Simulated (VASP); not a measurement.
Runs of VASP 6.6.1 on TiSi. It takes space group Amm2 (No. 38, orthorhombic). The conventional cell has a = 3.799 Å, b = 3.613 Å, c = 4.279 Å, α = 90.00°, β = 90.00°, γ = 90.00°. Around Ti (site symmetry mm2) lie 8 Si at 2.62 to 2.90 Å and 4 Ti at 2.80 Å. Si (site symmetry mm2) has 8 Ti at 2.62 to 2.90 Å and 4 Si at 2.80 Å as nearest neighbours. The cell comes from a database or a generator and needn't be the stable form of this composition.

| k mesh | cutoff (eV) | gap on the mesh (eV) | pressure (GPa) | largest force (eV/Å) |
| --- | --- | --- | --- | --- |
| 4 × 5 × 5 | 450 | none | (b) | 0.04 |
| 3 × 4 × 4 | 500 | none | -1.5 | 0.01 |
| 4 × 5 × 5 | 500 | none | 0.0 | 0.04 |
| 5 × 6 × 6 | 450 | none | (a) | 0.05 |

Alike in all rows: task single point; level PBE; potentials or basis VASP PAW PBE potentials, release 64 (Ti_sv_GW, Si_GW); no spin polarisation; cell as given; smearing gaussian 0.02 eV; the mesh is coarse, so values aren't converged.

Problem. Fill in the values left out.

Solution. (a) -0.3; (b) 0.3.

Caveats: all runs use coarse meshes; the cutoff is under 1.25 times the usual one of these potentials, so pressure, stress and relaxed cells hold a basis-set (Pulay) error (some runs).

A gap of «none» marks a metal or a gap under the smearing width.

Timing: 4 timed runs behind this (PBE single point; inputs of 2 atoms) took 6.7 to 15 s of wall time each, on one MPI rank of various Intel Xeon processors. Launch command: `mpirun -np 1 vasp_std > vasp.out`. The hosts were shared, so the times are rough.
